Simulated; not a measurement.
The system is BaP2Ru2.

```
Ba Ru P
1.0
    -2.01837    2.01837    6.15465
     2.01837   -2.01837    6.15465
     2.01837    2.01837   -6.15465
Ba Ru P
1 2 2
Cartesian
  0.0000 0.0000 0.0000
  2.0184 0.0000 3.0773
  0.0000 2.0184 3.0773
  0.0000 0.0000 4.2069
  0.0000 0.0000 8.1024
```

The cell comes from a database or a generator and needn't be the stable form of this composition.

```yaml
Program: an electronic-structure code
Task: single point
Functional: PBE
Potentials_or_basis: built-in PAW
Cutoff: "420 eV (not typed: the program's choice for these potentials)"
k_mesh: 9 × 9 × 9
Occupations: fermi-dirac, width 0.05 eV
Spin: no spin polarisation
```

On this cell: pressure 1.5 GPa; largest force 0.380 eV/Å; band gap on the k mesh none (metal or under the smearing width).

The same run follows on a disturbed copy (atoms moved at random, drawn with an rms of 0.05 Å):

```
Ba Ru P
1.0
    -2.01837    2.01837    6.15465
     2.01837   -2.01837    6.15465
     2.01837    2.01837   -6.15465
Ba Ru P
1 2 2
Cartesian
  -0.0077 -0.0295 -0.0067
  2.0266 -0.0074 3.0835
  0.0165 1.9948 3.0372
  -0.0073 -0.0633 4.1785
  0.0204 -0.0035 8.0786
```

Question: What does the disturbed cell give?

Answer: The energy (extrapolated to zero smearing) moves by +4.8 meV/atom; pressure 1.7 GPa; largest force 0.753 eV/Å; band gap on the k mesh none (metal or under the smearing width).

Forces on the atoms (eV/Å):
```
Ba   0.027  0.005 -0.036
Ru  -0.096 -0.157 -0.355
Ru  -0.050 -0.211  0.185
P    0.212  0.483  0.536
P   -0.093 -0.121 -0.330
```

Stress tensor (GPa, compression positive):
```
 2.86 -0.02  0.45
-0.02  1.51  0.90
 0.45  0.90  0.71
```

Of two timed runs behind this (PBE single point; inputs of 5 atoms), the shorter took 12 s of wall time and the longer 73 s, on 2 threads of Intel Xeon at 2.7 GHz. Launch command: `dft run input.yaml --threads 2 --pin off --max-ram 5120MiB --backend cpu --events-out ev --progress --plain --runs-dir out`. The hosts were shared with other jobs. The program was a development build.
